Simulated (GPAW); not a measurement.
The system is Zr.

```
CELL_PARAMETERS angstrom
3.23200 0.00000 0.00000
-1.61600 2.79899 0.00000
0.00000 0.00000 5.14700
ATOMIC_POSITIONS crystal
Zr 0.66667 0.33333 0.75000
Zr 0.33333 0.66667 0.25000
```

- Program: GPAW 26.7.0
- Task: relaxation of cell and atoms
- Functional: PBEsol
- Potentials or basis: PAW data sets generated in the run's folder for this functional
- Cutoff: 600 eV
- Basis: pw
- k mesh: 9 × 9 × 5
- Occupations: fermi-dirac, width 0.05 eV
- Spin: no spin polarisation

At the start: pressure -3.6 GPa; volume 23.28 Å³/atom.

**Question.** How do energy, volume and symmetry change on relaxing?

**Answer.** Over 6 steps the energy falls by 9.7 meV/atom and the volume is 22.41 Å³/atom (-3.8 %); space group P6_3/mmc (No. 194, to 0.05 Å).

Step by step:
```
step  energy change (eV)  largest force (eV/Å)  pressure (GPa)  volume (Å³)
   1              0.0000                0.0000           -3.57        46.56
   2             -0.0095                0.0000           -2.57        46.05
   3             -0.0187                0.0000            0.10        44.77
   4             -0.0188                0.0000            0.04        44.79
   5             -0.0194                0.0000           -0.08        44.84
   6             -0.0194                0.0000           -0.03        44.81
```

Final structure:
```cif
data_structure
_symmetry_space_group_name_H-M 'P 1'
_symmetry_Int_Tables_number 1
_cell_length_a 3.1795
_cell_length_b 3.1795
_cell_length_c 5.1185
_cell_angle_alpha 90.000
_cell_angle_beta 90.000
_cell_angle_gamma 120.000
_cell_volume 44.81
loop_
_atom_site_label
_atom_site_type_symbol
_atom_site_fract_x
_atom_site_fract_y
_atom_site_fract_z
_atom_site_occupancy
Zr1 Zr 0.66667 0.33333 0.75000 1
Zr2 Zr 0.33333 0.66667 0.25000 1
```

Caveat: the real-space grid changes only in steps as the cell moves.

Time and hardware: the PBEsol cell relaxation behind this (2 atoms in its input) took 2.6 min on one thread of Arm Neoverse V1. The host was shared, so the time is rough.
